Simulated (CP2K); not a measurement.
# AlCo (Pm-3m) in CP2K: single point with PBE

Aim: the single point of AlCo with PBE.

Everything below comes from runs of CP2K 2026.2. Logs are shortened: lines on timing, memory, paths and dates and some standing lists are left out, and cuts for length are marked.

**1. Starting point**

It takes space group Pm-3m (No. 221, cubic). Conventional cell: a = 2.819 Å, b = 2.819 Å, c = 2.819 Å, α = 90.00°, β = 90.00°, γ = 90.00°. Around Co (site symmetry m-3m) lie 8 Al at 2.44 Å. Around Al (site symmetry m-3m) lie 8 Co at 2.44 Å.

The cell is a database's computed one.

**2. Single point, PBE, collinear spin, ferromagnetic start**

Contents of alco_scf.inp:

```
&GLOBAL
  PROJECT alco_scf
  RUN_TYPE ENERGY_FORCE
  PRINT_LEVEL LOW
&END GLOBAL
&FORCE_EVAL
  METHOD QS
  STRESS_TENSOR ANALYTICAL
  &DFT
    BASIS_SET_FILE_NAME BASIS_MOLOPT_UZH
    POTENTIAL_FILE_NAME POTENTIAL_UZH
    UKS T
    MULTIPLICITY 5
    &MGRID
      CUTOFF 850
      REL_CUTOFF 60
      NGRIDS 5
    &END MGRID
    &QS
      METHOD GPW
      EPS_DEFAULT 1.0E-10
    &END QS
    &KPOINTS
      SCHEME MONKHORST-PACK 9 9 9
      GAMMA_CENTERED T
      SYMMETRY T
      SYMMETRY_BACKEND SPGLIB
    &END KPOINTS
    &SCF
      SCF_GUESS ATOMIC
      EPS_SCF 1.0E-6
      MAX_SCF 150
      ADDED_MOS 13 17
      CHOLESKY OFF
      EPS_EIGVAL 1.0E-7
      &DIAGONALIZATION ON
        ALGORITHM STANDARD
      &END DIAGONALIZATION
      &MIXING ON
        METHOD PULAY_MIXING
        ALPHA 0.4
        BETA 1.5
        NBUFFER 6
      &END MIXING
      &SMEAR ON
        METHOD FERMI_DIRAC
        ELECTRONIC_TEMPERATURE 580.23
      &END SMEAR
    &END SCF
    &XC
      &XC_FUNCTIONAL PBE
      &END XC_FUNCTIONAL
    &END XC
    &PRINT
      &KPOINTS ON
      &END KPOINTS
      &MULLIKEN ON
      &END MULLIKEN
      &MO ON
        ENERGIES T
        OCCUPATION_NUMBERS T
        &EACH
          QS_SCF 0
        &END EACH
        ADD_LAST NUMERIC
      &END MO
    &END PRINT
  &END DFT
  &SUBSYS
    &CELL
      A 2.8194032100 0.0000000000 0.0000000000
      B 0.0000000000 2.8194032100 0.0000000000
      C 0.0000000000 0.0000000000 2.8194032100
      PERIODIC XYZ
    &END CELL
    &COORD
      Co  1.4097016050 1.4097016050 1.4097016050
      Al  0.0000000000 0.0000000000 0.0000000000
    &END COORD
    &KIND Co
      BASIS_SET TZVP-MOLOPT-PBE-GTH-q17
      POTENTIAL GTH-PBE-q17
      MAGNETIZATION 3.5
    &END KIND
    &KIND Al
      BASIS_SET TZVP-MOLOPT-PBE-GTH-q3
      POTENTIAL GTH-PBE-q3
    &END KIND
    &PRINT
      &ATOMIC_COORDINATES ON
      &END ATOMIC_COORDINATES
      &CELL ON
      &END CELL
    &END PRINT
  &END SUBSYS
  &PRINT
    &FORCES ON
    &END FORCES
    &STRESS_TENSOR ON
    &END STRESS_TENSOR
  &END PRINT
&END FORCE_EVAL
```

Potentials or basis: POTENTIAL_UZH Co GTH-PBE-q17, Al GTH-PBE-q3; TZVP-MOLOPT-PBE-GTH basis.

Launch:

```
> OMP_NUM_THREADS=2 cp2k.psmp -i alco_scf.inp -o alco_scf.out
```

alco_scf.out:

```text

 CP2K| version string:                                       CP2K version 2026.2
 CP2K| Input file name                                              alco_scf.inp

 GLOBAL| Force Environment number                                              1
 GLOBAL| Basis set file name                                    BASIS_MOLOPT_UZH
 GLOBAL| Potential file name                                       POTENTIAL_UZH
 GLOBAL| MM Potential file name                                     MM_POTENTIAL
 GLOBAL| Coordinate file name                                      __STD_INPUT__
 GLOBAL| Method name                                                        CP2K
 GLOBAL| Project name                                                   alco_scf
 GLOBAL| Run type                                                   ENERGY_FORCE
 GLOBAL| FFT library                                                       FFTW3
[... 5 lines left out ...]
 GLOBAL| Global print level                                                  LOW
 GLOBAL| Total number of message passing processes                             1
 GLOBAL| Number of threads for this process                                    2
 GLOBAL| CPU model name                                                  UNKNOWN

 CELL| Volume [angstrom^3]:                                            22.411533
 CELL| Vector a [angstrom]:       2.819     0.000     0.000   |a| =     2.819403
 CELL| Vector b [angstrom]:       0.000     2.819     0.000   |b| =     2.819403
 CELL| Vector c [angstrom]:       0.000     0.000     2.819   |c| =     2.819403
 CELL| Angle (b,c), alpha [degree]:                                    90.000000
 CELL| Angle (a,c), beta  [degree]:                                    90.000000
 CELL| Angle (a,b), gamma [degree]:                                    90.000000
 CELL| Numerically orthorhombic:                                             YES
 CELL| Periodicity                                                           XYZ

 CELL_REF| Volume [angstrom^3]:                                        22.411533
 CELL_REF| Vector a [angstrom     2.819     0.000     0.000   |a| =     2.819403
 CELL_REF| Vector b [angstrom     0.000     2.819     0.000   |b| =     2.819403
 CELL_REF| Vector c [angstrom     0.000     0.000     2.819   |c| =     2.819403
 CELL_REF| Angle (b,c), alpha [degree]:                                90.000000
 CELL_REF| Angle (a,c), beta  [degree]:                                90.000000
 CELL_REF| Angle (a,b), gamma [degree]:                                90.000000
 CELL_REF| Numerically orthorhombic:                                         YES
 CELL_REF| Periodicity                                                       XYZ

[... 11 lines left out ...]
                             - Atoms:                                          2
                             - Shell sets:                                     2
                             - Shells:                                        18
                             - Primitive Cartesian functions:                 10
                             - Cartesian basis functions:                     59
                             - Spherical basis functions:                     52

  Maximum angular momentum of- Orbital basis functions:                        3
                             - Local part of the GTH pseudopotential:          2
                             - Non-local part of the GTH pseudopotential:      3

 MODULE QUICKSTEP: ATOMIC COORDINATES IN ANGSTROM

   Atom Kind Element         X             Y             Z       Z(eff)     Mass
      1    1 Co   27      1.409702      1.409702      1.409702  17.0000  58.9332
      2    2 Al   13      0.000000      0.000000      0.000000   3.0000  26.9815

 SCF PARAMETERS         Density guess:                                    ATOMIC
                        --------------------------------------------------------
                        max_scf:                                             150
                        max_scf_history:                                       0
                        max_diis:                                              4
[... 5 lines left out ...]
                        --------------------------------------------------------
                        level_shift [a.u.]:                             0.000000
                        added MOs                                        13   17
                        --------------------------------------------------------
                        Mixing method:                              PULAY_MIXING
                                                charge density mixing in g-space
                        --------------------------------------------------------
[... 9 lines left out ...]
 *******************************************************************************
 BRILLOUIN| K-point scheme                                        Monkhorst-Pack
 BRILLOUIN| K-Point grid                                             9    9    9
 BRILLOUIN| Gamma-centered k-point mesh                                     ON
 BRILLOUIN| K-point symmetry accuracy                               0.100000E-05
 BRILLOUIN| K-Point point group symmetrization                                ON
 BRILLOUIN| Symmetry backend                                             SPGLIB
 BRILLOUIN| Symmetry reduction method                                    SPGLIB
 BRILLOUIN| Wavefunction type                                            COMPLEX
 BRILLOUIN| List of Kpoints [2 Pi/Bohr]                                       35
 BRILLOUIN| Number           Weight            X              Y              Z
 BRILLOUIN|     1           0.01097       -0.44444       -0.44444       -0.44444
 BRILLOUIN|     2           0.03292       -0.44444       -0.44444       -0.33333
 BRILLOUIN|     3           0.03292       -0.44444       -0.44444       -0.22222
 BRILLOUIN|     4           0.03292       -0.44444       -0.44444       -0.11111
 BRILLOUIN|     5           0.01646       -0.44444       -0.44444        0.00000
 BRILLOUIN|     6           0.03292       -0.44444       -0.33333       -0.33333
[... 27 lines left out ...]
 BRILLOUIN|    34           0.00823       -0.11111        0.00000        0.00000
 BRILLOUIN|    35           0.00137        0.00000        0.00000        0.00000
 *******************************************************************************

 Extrapolation method: initial_guess

 Spin 1

 Number of electrons:                                                         12
 Number of occupied orbitals:                                                 12
 Number of molecular orbitals:                                                25

 Spin 2

 Number of electrons:                                                          8
 Number of occupied orbitals:                                                  8
 Number of molecular orbitals:                                                25

 Number of orbital functions:                                                 52
 Number of independent orbital functions:                                     52

 SCF WAVEFUNCTION OPTIMIZATION

  Step     Update method      Time    Convergence         Total energy    Change
  ------------------------------------------------------------------------------
     1 NoMix/Diag. 0.40E+00    7.7     0.68601830      -148.2685136798 -1.48E+02
     2 Pulay/Diag. 0.40E+00    6.0     0.16547721      -150.6681061734 -2.40E+00
     3 Pulay/Diag. 0.40E+00    6.1     0.63331802      -146.1394018665  4.53E+00
     4 Pulay/Diag. 0.40E+00    6.2     0.63152730      -145.5149725918  6.24E-01
     5 Pulay/Diag. 0.40E+00    6.1     0.12700920      -145.4067028705  1.08E-01
     6 Pulay/Diag. 0.40E+00    6.1     0.27775422      -147.1312822243 -1.72E+00
     7 Pulay/Diag. 0.40E+00    6.2     0.14467678      -149.9432772260 -2.81E+00
     8 Pulay/Diag. 0.40E+00    6.1     0.06354167      -148.8686271263  1.07E+00
     9 Pulay/Diag. 0.40E+00    6.1     0.00436740      -148.0257248081  8.43E-01
    10 Pulay/Diag. 0.40E+00    6.1     0.03740899      -148.0363333017 -1.06E-02
    11 Pulay/Diag. 0.40E+00    6.2     0.00727356      -147.5367399472  5.00E-01
    12 Pulay/Diag. 0.40E+00    6.0     0.00272848      -147.4647513887  7.20E-02
    13 Pulay/Diag. 0.40E+00    6.1     0.00024021      -147.4841091643 -1.94E-02
    14 Pulay/Diag. 0.40E+00    6.2     0.00013241      -147.4822364957  1.87E-03
    15 Pulay/Diag. 0.40E+00    6.2     0.00002401      -147.4808492019  1.39E-03
    16 Pulay/Diag. 0.40E+00    6.2     0.00000098      -147.4808667975 -1.76E-05

  *** SCF run converged in    16 steps ***

  Electronic density on regular grids:        -19.9999999989        0.0000000011
  Core density on regular grids:               19.9999999988       -0.0000000012
  Total charge density on r-space grids:       -0.0000000001
  Total charge density g-space grids:          -0.0000000001

  Overlap energy of the core charge distribution:               0.00000000000007
  Self energy of the core charge distribution:               -235.97599186764845
  Core Hamiltonian energy:                                     66.15995044659709
  Hartree energy:                                              38.27003452944228
  Exchange-correlation energy:                                -15.93469470994800
  Electronic entropic energy:                                  -0.00016519594140
  Fermi energy:                                                 0.44274823798360

  Total energy:                                              -147.48086679750961
  Total energy (extrapolated to T->0):                       -147.48078419953890

 MO| ALPHA EIGENVALUES AND OCCUPATION NUMBERS FOR K POINT 1
 MO|
 MO|  Index      Eigenvalue [a.u.]        Eigenvalue [eV]             Occupation
 MO|      1              -3.038000             -82.668175               1.000000
 MO|      2              -1.690670             -46.005472               1.000000
 MO|      3              -1.690666             -46.005369               1.000000
 MO|      4              -1.690666             -46.005368               1.000000
 MO|      5               0.283911               7.725600               1.000000
 MO|      6               0.293706               7.992160               1.000000
[... 17 lines left out ...]
 MO|     24               1.844324              50.186611               0.000000
 MO|     25               1.844324              50.186621               0.000000
 MO| Sum:                                                               8.999354
 MO| E(Fermi):            0.442748 a.u.         12.047792 eV

 MO| BETA EIGENVALUES AND OCCUPATION NUMBERS FOR K POINT 1
 MO|
 MO|  Index      Eigenvalue [a.u.]        Eigenvalue [eV]             Occupation
 MO|      1              -3.038000             -82.668177               1.000000
 MO|      2              -1.690670             -46.005474               1.000000
 MO|      3              -1.690666             -46.005370               1.000000
 MO|      4              -1.690666             -46.005370               1.000000
 MO|      5               0.283911               7.725600               1.000000
 MO|      6               0.293706               7.992160               1.000000
[... 366 lines left out ...]
 MO| BETA EIGENVALUES AND OCCUPATION NUMBERS FOR K POINT 7
 MO|
 MO|  Index      Eigenvalue [a.u.]        Eigenvalue [eV]             Occupation
 MO|      1              -3.038138             -82.671933               1.000000
 MO|      2              -1.690819             -46.009524               1.000000
 MO|      3              -1.690394             -45.997970               1.000000
 MO|      4              -1.689755             -45.980563               1.000000
 MO|      5               0.231778               6.306994               1.000000
 MO|      6               0.291466               7.931182               1.000000
[... 17 lines left out ...]
 MO|     24               1.786055              48.601039               0.000000
 MO|     25               1.838486              50.027747               0.000000
 MO| Sum:                                                              10.000010
 MO| E(Fermi):            0.442748 a.u.         12.047792 eV
 MO| Band gap:            0.022503 a.u.          0.612331 eV

 [... the levels of further k-points ...]

  Integrated spin density:                                         -0.0000004589
  Integrated absolute spin density:                                 0.0000013817

 !-----------------------------------------------------------------------------!
                     Mulliken Population Analysis

 #  Atom  Element  Kind  Atomic population (alpha,beta) Net charge  Spin moment
       1     Co       1         8.431150     8.431151     0.137698    -0.000001
       2     Al       2         1.568849     1.568849    -0.137698     0.000000
 # Total charge and spin       10.000000    10.000000     0.000000    -0.000000

 !-----------------------------------------------------------------------------!

 ENERGY| Total FORCE_EVAL ( QS ) energy [hartree]           -147.480866268260996

 FORCES| Atomic forces [hartree/bohr]
 FORCES|   Atom     x               y               z               |f|
 FORCES|      1  1.26345028E-08  1.26346455E-08  1.26344130E-08   2.18836314E-08
 FORCES|      2 -2.37134067E-11 -2.38945405E-11 -2.36332199E-11   4.11315427E-11
 FORCES| Sum     1.26107894E-08  1.26107510E-08  1.26107798E-08
 FORCES| Total atomic force                                       2.18425003E-08

 STRESS| Analytical stress tensor [bar]
 STRESS|                        x                   y                   z
 STRESS|      x        6.58577440160E+04   7.42271273154E-03   7.40480765934E-03
 STRESS|      y        7.42271273154E-03   6.58577628876E+04   7.42903867744E-03
 STRESS|      z        7.40480765934E-03   7.42903867744E-03   6.58580487633E+04
 STRESS| 1/3 Trace                                             6.58578518890E+04
 STRESS| Determinant                                           2.85642406416E+14

 STRESS| Eigenvectors and eigenvalues of the analytical stress tensor [bar]
 STRESS|                        1                   2                   3
 STRESS| Eigenvalues   6.58577413777E+04   6.58577651439E+04   6.58580491454E+04
 STRESS|      x           0.946781680669      0.320912020730      0.024898275031
 STRESS|      y          -0.321525025531      0.946527932112      0.026580663812
 STRESS|      z          -0.015036858242     -0.033171504072      0.999336552024
```

It took 1.9 min on 2 threads of Arm Neoverse V1, shared host; peak memory 0.48 GiB.

Results:

* Free energy: -4013.1585 eV
* Pressure: 6.6 GPa
* Net moment: 0.00 μB per cell
* Absolute moment: 0.00 μB per cell
* Mulliken charges: Co +0.14; Al -0.14 e

Caveat: the starting moments collapsed, and a magnetic state may lie lower; Mulliken charges move with the basis; the basis of atomic orbitals isn't converged, which shifts pressures, moduli and gaps.

**3. The reference run**

An earlier run on the cell as given: functional PBE; potentials or basis POTENTIAL_UZH Co GTH-PBE-q17, Al GTH-PBE-q3; TZVP-MOLOPT-PBE-GTH basis; density cutoff 11565 eV; k mesh 9 × 9 × 9; occupations fermi-dirac, width 0.05 eV; collinear spin, ferromagnetic start; starting moments [2.0, 0.0] μB.

- Pressure: 6.6 GPa
- Net moment: 0.00 μB per cell
- Absolute moment: 0.00 μB per cell
- Mulliken charges: Co +0.14; Al -0.14 e
- Hirshfeld charges: Co -0.10; Al +0.10 e
